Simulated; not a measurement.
# Ge2Mo (I4/mmm): elastic constants with PBE

Aim: the elastic constants of Ge2Mo with PBE.

All numbers are computed with an electronic-structure code; they aren't measurements. Logs are shortened: lines on timing, memory, paths and dates and some standing lists are left out, and cuts for length are marked.

**1. The crystal as given**

It takes space group I4/mmm (No. 139, tetragonal). Conventional cell: a = 3.320 Å, b = 3.320 Å, c = 8.186 Å, α = 90.00°, β = 90.00°, γ = 90.00°. Mo (site symmetry 4/mmm) has 10 Ge at 2.70 to 2.77 Å as nearest neighbours. Around Ge (site symmetry 4mm) lie 5 Ge at 2.65 to 2.76 Å and 5 Mo at 2.70 to 2.77 Å.

The cell comes from a database or a generator and needn't be the stable form of this composition.

**2. Elastic constants, PBE**

input.yaml

```yaml
crystal:
  lattice:
    - [-1.6600964644, 1.6600964644, 4.0931896642]
    - [1.6600964644, -1.6600964644, 4.0931896642]
    - [1.6600964644, 1.6600964644, -4.0931896642]
  atoms:
    - { symbol: Mo, position: [0.0, 0.0, 0.0] }
    - { symbol: Ge, position: [0.33832571, 0.33832571, 0.0] }
    - { symbol: Ge, position: [0.66167429, 0.66167429, 0.0] }
hamiltonian:
  xc: pbe
  pseudopotentials: { kind: paw }
kpoints:
  mp_grid: { grid: [8, 8, 8] }
scf:
  occupations: { method: fermi_dirac, width: 0.05 }
output:
  forces: true
  stress: true
elastic:
  mode: relaxed_ion
  stencil: two_point
```

Potentials or basis: built-in PAW.

The run is started by

```bash
$ dft run input.yaml --threads 2 --pin off --max-ram 5632MiB --backend cpu --events-out ev --progress --plain --runs-dir out
```

Standard output:

```text
Warning: RAYON_NUM_THREADS=2 ignored (pool sized by the plan → 2); use --threads N
Engine: dft, aarch64-unknown-linux-gnu
Pseudopotentials: kind: paw
Pseudopotential: Mo, paw, valence charge 14, recommended cutoff 420 eV (normal), Mo.paw
Pseudopotential: Ge, paw, valence charge 14, recommended cutoff 420 eV (normal), Ge.paw
Functional definition: PBE
  parameter kappa = 0.804
  parameter beta = 0.06672455060314922
  exchange = pbe_x(kappa = kappa, mu = beta*pi^2/3)
  correlation = pbe_c(beta = beta)
Crystal: 3 atoms, lattice volume = 45.122 Å³
Basis set: ecut = 420 eV, 897 PW (Γ), exchange–correlation on 64×64×64 points (8 copies of the dense FFT grid, shifted against one another)
Bands: 26, of which v1, the nominal top of the filled ones, is band 21 counted from 1 (20 counted from 0)
Symmetry: 16 space group operations
Space group: I4/mmm (ITA 139), of the structure as read, at distance tolerance 3.6e-5 Å
k-points: 59 of 512
Non-local potential: Mo, projectors of the file, l = 0: 3, l = 1: 2, l = 2: 2, l = 3: 1
Non-local potential: Ge, projectors of the file, l = 0: 2, l = 1: 2, l = 2: 3, l = 3: 1
PAW form: soft (Blöchl's): semilocal exchange-correlation on the pseudo side does not see the compensation charge
PAW one-centre angular grid: Mo, 590 points (default); XC on 64 Gauss nodes
PAW one-centre angular grid: Ge, 590 points (default); XC on 64 Gauss nodes
Initial density: superposition of atomic densities (neutral atoms: chi_scale 0, normalization atom), corrected by the library's trained network
Initial wavefunctions: pseudopotential atomic-orbital guess
Functional: x = pbe(κ = 0.804, μ = 0.2195149727645171), c = pbe(β = 0.06672455060314922)
SCF iter   1: F=—  HF=-13546.397026 eV  |F-HF|=—  |Δ(HF+E_count)|=         —  Δρ=2.75e-3  dr2=2.39e-3  ethr=1.77e-3  ⟨swp⟩=5.8  Hψ=6187  notcnv=0
preconditioner: auto → Kerker (q_TF=auto, 2.696 Å⁻¹)  [metal: Δε(μ)=0.080 eV  Ē_g=19.657 eV  σ=0.050 eV  W_gap=0.37  n_scr=14 (ndim 8)  ℏωp=32.2 eV  f_vac=0.000  D(μ)=0.48/eV (n_scr^D=0)]
SCF iter   2: F=—  HF=-13546.398318 eV  |F-HF|=—  |Δ(HF+E_count)|=   1.29e-3  Δρ=1.55e-3  dr2=6.03e-4  ethr=5.70e-6  ⟨swp⟩=1.8  Hψ=2303  notcnv=0
SCF iter   3: F=—  HF=-13546.398517 eV  |F-HF|=—  |Δ(HF+E_count)|=   1.99e-4  Δρ=4.36e-4  dr2=1.14e-4  ethr=1.43e-6  ⟨swp⟩=2.7  Hψ=2629  notcnv=0
SCF iter   4: F=—  HF=-13546.398497 eV  |F-HF|=—  |Δ(HF+E_count)|=   2.01e-5  Δρ=1.07e-4  dr2=5.03e-6  ethr=2.72e-7  ⟨swp⟩=2.0  Hψ=2480  notcnv=0
SCF iter   5: F=—  HF=-13546.398507 eV  |F-HF|=—  |Δ(HF+E_count)|=   9.67e-6  Δρ=5.56e-5  dr2=8.25e-7  ethr=1.20e-8  ⟨swp⟩=2.0  Hψ=2460  notcnv=0
SCF iter   6: F=—  HF=-13546.398510 eV  |F-HF|=—  |Δ(HF+E_count)|=   3.72e-6  Δρ=1.04e-5  dr2=3.10e-8  ethr=1.97e-9  ⟨swp⟩=2.0  Hψ=2512  notcnv=0
SCF iter   7: F=—  HF=-13546.398510 eV  |F-HF|=—  |Δ(HF+E_count)|=   9.49e-9  Δρ=2.07e-6  dr2=1.63e-9  ethr=7.39e-11  ⟨swp⟩=3.0  Hψ=2865  notcnv=0
SCF iter   8: F=—  HF=-13546.398510 eV  |F-HF|=—  |Δ(HF+E_count)|=  2.44e-10  Δρ=4.20e-7  dr2=9.12e-11  ethr=3.88e-12  ⟨swp⟩=2.1  Hψ=2669  notcnv=0
SCF iter   9: F=—  HF=-13546.398510 eV  |F-HF|=—  |Δ(HF+E_count)|=  3.64e-12  Δρ=8.88e-8  dr2=3.44e-12  ethr=2.17e-13 (applied; sched 1.00e-12)  ⟨swp⟩=2.8  Hψ=2529  notcnv=0  defer=6
SCF iter  10: F=—  HF=-13546.398510 eV  |F-HF|=—  |Δ(HF+E_count)|=  3.64e-12  Δρ=1.73e-8  dr2=1.57e-13  ethr=8.19e-15 (applied; sched 1.00e-12)  ⟨swp⟩=2.2  Hψ=2401  notcnv=0  defer=22
SCF iter  11: F=-13546.398510 eV  HF=-13546.398510 eV  |F-HF|=3.64e-12  |Δ(HF+E_count)|=  1.82e-12  Δρ=4.54e-9  dr2=9.34e-15  ethr=1.00e-12  ⟨swp⟩=5.1  Hψ=4865  notcnv=0
SCF 1 converged in 11 iterations: F = -13546.398510 eV  dr2 = 9.34e-15
relax step   1: F+E_penalty+E_count = -13546.39851033 eV  Δ(F+E_penalty+E_count) = +0.000e0 eV  max|allowed force component| = 8.251e-2 eV/Å  Δτ_max = 0.0000 Å  (11 SCF iters, accepted)
Initial density: handed on by an earlier stage of this run
Initial wavefunctions: pseudopotential atomic-orbital guess (no wavefunctions were taken with the density)
iter 1 solved again at ethr=2.65e-3 eV; its pass at ethr=3.10e-3 eV (dr2=1.11e0 eV) is discarded
SCF iter   1: F=—  HF=-13546.791095 eV  |F-HF|=—  |Δ(HF+E_count)|=         —  Δρ=6.51e-2  dr2=1.11e0  ethr=2.65e-3  ⟨swp⟩=1.0  Hψ=7891  notcnv=0
preconditioner: auto → Kerker (q_TF=auto, 2.696 Å⁻¹)  [metal: Δε(μ)=0.110 eV  Ē_g=22.493 eV  σ=0.050 eV  W_gap=0.49  n_scr=14 (ndim 8)  ℏωp=35.0 eV  f_vac=0.000  D(μ)=0.72/eV (n_scr^D=2)]
[... 328 lines left out ...]
SCF iter   3: F=—  HF=-13546.398767 eV  |F-HF|=—  |Δ(HF+E_count)|=    0.00e0  Δρ=4.30e-8  dr2=2.39e-13  ethr=1.00e-12  ⟨swp⟩=3.6  Hψ=6841  notcnv=0
SCF iter   4: F=—  HF=-13546.398767 eV  |F-HF|=—  |Δ(HF+E_count)|=    0.00e0  Δρ=2.73e-8  dr2=1.02e-13  ethr=5.69e-16 (applied; sched 1.00e-12)  ⟨swp⟩=1.0  Hψ=2470  notcnv=0
SCF iter   5: F=-13546.398767 eV  HF=-13546.398767 eV  |F-HF|=3.64e-12  |Δ(HF+E_count)|=    0.00e0  Δρ=1.65e-8  dr2=4.15e-14  ethr=1.00e-12  ⟨swp⟩=3.0  Hψ=6408  notcnv=0
SCF 32 converged in 5 iterations: F = -13546.398767 eV  dr2 = 4.15e-14
SCF converged after 8 iterations
Free energy (F): -13546.398859 eV
Harris-Foulkes:  -13546.398859 eV  (|F-HF|=3.64e-12)
Internal energy: -13546.394278 eV  (E = F + TS)
E sigma→0 (E₀):  -13546.396568 eV
Entropy (-TS):   -0.004581 eV (-1.527 meV/atom)
Fermi energy:    17.009278 eV
--- Per-component energies (eV) ---
  E_band       = -173.676043
  E_kinetic    = 668.827385
  E_local      = -4654.883935  (includes V_loc(G=0)·N_el)
  E_nonlocal   = 981.402772
  E_hartree    = 1981.989170
  E_xc         = -337.262112
  E_vxc        = -361.964314  (∫ρ·V_xc dr)
  E_paw        = -7242.047480  (= ΣΔE_a)
  E_vpaw       = -771.036968  (= ΣTr[D̂ρ^β])
  E_aug_tail   = 0.000679  (compensation charges beyond the density's cutoff)
  E_ewald      = -4944.420755
  E_smearing   = -0.004581  (= −TS)
  E_closure    = 0.000000  (closes the sum)
  Σ components = -13546.398859   (vs F -13546.398859, Δ=0.00e0)
--- Forces (eV/Å), atoms counted from 1 ---
  atom   1  Mo    -0.00000000     0.00000000     0.00000000
  atom   2  Ge    -0.00000000    -0.00000000    -0.00000045
  atom   3  Ge     0.00000000    -0.00000000     0.00000045
  max |Σ_I F_I| component: 6.94e-17 eV/Å
--- Stress (GPa, compression-positive) ---
        3.181854       0.000000       0.000000
        0.000000       3.181854       0.000000
        0.000000      -0.000000       4.876068
  P = ⅓ Tr σ = 3.7466 GPa (37.466 kbar)
--- Band table (eV; the first three rows and the last of 59) ---
  k-point 0: bands = ["-43.7864", "-17.9127", "-17.8610", "-17.8610", "-7.6469", "-7.6446", "-7.6239", "-7.5985", "-7.5985", "-7.5642", "-7.5566", "-7.5566", "-7.5565", "-7.5113", "3.5195", "11.1505", "12.4231", "14.4554", "14.7174", "14.7174", "17.4488", "19.8054", "20.6530", "20.7029", "20.7029", "21.9153"]
  k-point 1: bands = ["-43.7831", "-17.9075", "-17.8850", "-17.8825", "-7.6543", "-7.6349", "-7.6262", "-7.6055", "-7.5966", "-7.5675", "-7.5624", "-7.5552", "-7.5427", "-7.5061", "3.9658", "11.5213", "11.7567", "13.9132", "14.5545", "15.7047", "16.1250", "18.5336", "20.0753", "20.7640", "20.9949", "21.0918"]
  k-point 2: bands = ["-43.7755", "-17.9394", "-17.9344", "-17.8958", "-7.6802", "-7.6250", "-7.6225", "-7.6121", "-7.5804", "-7.5726", "-7.5691", "-7.5425", "-7.5346", "-7.4931", "5.2041", "11.0804", "11.8973", "12.4904", "14.5879", "14.9205", "15.6444", "19.0089", "20.2817", "20.4650", "20.6139", "20.9895"]
  k-point 58: bands = ["-43.7861", "-17.9240", "-17.8609", "-17.8609", "-7.7039", "-7.6547", "-7.6425", "-7.6425", "-7.6385", "-7.5469", "-7.5194", "-7.5154", "-7.5154", "-7.4963", "5.2467", "6.7019", "14.2309", "15.5055", "16.5318", "16.5318", "16.6542", "16.6542", "17.4811", "20.0720", "21.3863", "24.3048"]
--- Elastic constants: 4 strain directions × 2 members + reference (group order 16) ---
  dense FFT box of the reference and of every strained cell: 32×32×32
  strains applied: 11, 33, 23, 12; error gains: componentwise 1.00 (the most a stress slope's error grows in a printed constant), spectral 1.41 (1 for all six strains in a standard setting)
  reference relaxed by the batch: 4 steps; max|allowed force component| 8.25e-2 eV/Å at the deck's positions, 4.07e-7 at the last accepted step, 4.46e-7 by the solve of record
  largest displacement 4.2e-3 Å; the constants are those of the deck's cell at these positions:
  atoms:
    - { symbol: Mo, position: [6.897904541800214e-23, 6.897904541795457e-23, -8.89736148849081e-35] }
    - { symbol: Ge, position: [0.33780854560764195, 0.33780854560764195, 2.5679990713810485e-35] }
    - { symbol: Ge, position: [0.6621914543923579, 0.6621914543923579, 6.329362417109761e-35] }
  C = ∂σ_k/∂η_j (tension-positive GPa; Voigt order 11 22 33 23 13 12):
       324.947    117.722     85.508     -0.000      0.000     -0.000
       117.722    324.947     85.508      0.000      0.000     -0.000
        87.172     87.172    381.989      0.000      0.000      0.000
         0.000      0.000      0.000    155.627      0.000     -0.000
        -0.000     -0.000     -0.000      0.000    155.627     -0.000
         0.000      0.000      0.000      0.000      0.000    170.915
  reference stress σ⁰ (GPa):     -3.182     -3.182     -4.876      0.000     -0.000     -0.000
  C* (energy form; C + prestress term) asymmetry max|C*_kj − C*_jk| = 3.081e-2 GPa — a small one proves nothing (zero by symmetry where the batch's group is 432, −43m or m−3m); a large one is finite-difference/SCF noise where every solve meets its electron count
  moduli (Voigt/Reuss/Hill, GPa): K = 179.19/179.02/179.10   G = 145.87/141.54/143.70   E = 340.14   ν = 0.183
  mechanically stable: yes (min eigenvalue of sym C = 155.63 GPa)
  the stresses are not corrected for the forces that the relaxations left standing (`elastic.f_tol`)
  strain η (Voigt 11):  stress-route row diagonal C_11 = 324.95 GPa, energy-path curvature d²(F+E_count+ΔE)/dδ²/Ω₀ = 324.85 GPa
         δ    σ_11 (GPa)             F (eV)   n_scf  n_hpsi   n_pw
    -2.000e-3      -3.8352      -13546.3968869       4   32542    898   relax 2 steps, max|allowed force component| 4.75e-6 eV/Å
     2.000e-3      -2.5354      -13546.4004710       4   32736    901   relax 3 steps, max|allowed force component| 3.09e-8 eV/Å
  strain η (Voigt 33):  stress-route row diagonal C_33 = 381.99 GPa, energy-path curvature d²(F+E_count+ΔE)/dδ²/Ω₀ = 381.94 GPa
         δ    σ_33 (GPa)             F (eV)   n_scf  n_hpsi   n_pw
    -2.000e-3      -5.6481      -13546.3958993       4   20309    898   relax 3 steps, max|allowed force component| 4.85e-6 eV/Å
     2.000e-3      -4.1202      -13546.4013961       5   21311    910   relax 3 steps, max|allowed force component| 5.28e-6 eV/Å
  strain η (Voigt 23):  stress-route row diagonal C_44 = 155.63 GPa, energy-path curvature d²(F+E_count+ΔE)/dδ²/Ω₀ = 157.65 GPa
         δ    σ_23 (GPa)             F (eV)   n_scf  n_hpsi   n_pw
    -2.000e-3      -0.3113      -13546.3987740       5   54732    900   relax 3 steps, max|allowed force component| 8.20e-6 eV/Å
     2.000e-3       0.3113      -13546.3987740       5   54699    900   relax 3 steps, max|allowed force component| 8.20e-6 eV/Å
  strain η (Voigt 12):  stress-route row diagonal C_66 = 170.92 GPa, energy-path curvature d²(F+E_count+ΔE)/dδ²/Ω₀ = 172.52 GPa
         δ    σ_12 (GPa)             F (eV)   n_scf  n_hpsi   n_pw
    -2.000e-3      -0.3418      -13546.3987668       5   34640    898   relax 1 steps, max|allowed force component| 2.04e-5 eV/Å
     2.000e-3       0.3418      -13546.3987668       5   34639    898   relax 1 steps, max|allowed force component| 2.04e-5 eV/Å
```

Run time: 87 s. Hardware: 2 threads of Arm Neoverse V2, shared host; peak memory 0.47 GiB.

Results:

| Item | Value |
| --- | --- |
| Free energy | -13546.3989 eV |
| Pressure | 3.7 GPa |
| Band gap on the k mesh | none (metal or under the smearing width) |
| Voigt bulk modulus | 179 GPa |

Stress tensor (GPa, compression positive):
```
3.18 0.00 0.00
0.00 3.18 0.00
0.00 0.00 4.88
```

Elastic tensor in Voigt notation (GPa, in the Cartesian axes of the cell as first typed):
```
325 118  86   0   0   0
118 325  86   0   0   0
 87  87 382   0   0   0
  0   0   0 156   0   0
  0   0   0   0 156   0
  0   0   0   0   0 171
```

Caveat: the cell is more than 3 GPa from zero pressure, which shifts response properties; elastic constants of metals need much finer meshes, so these are rough.
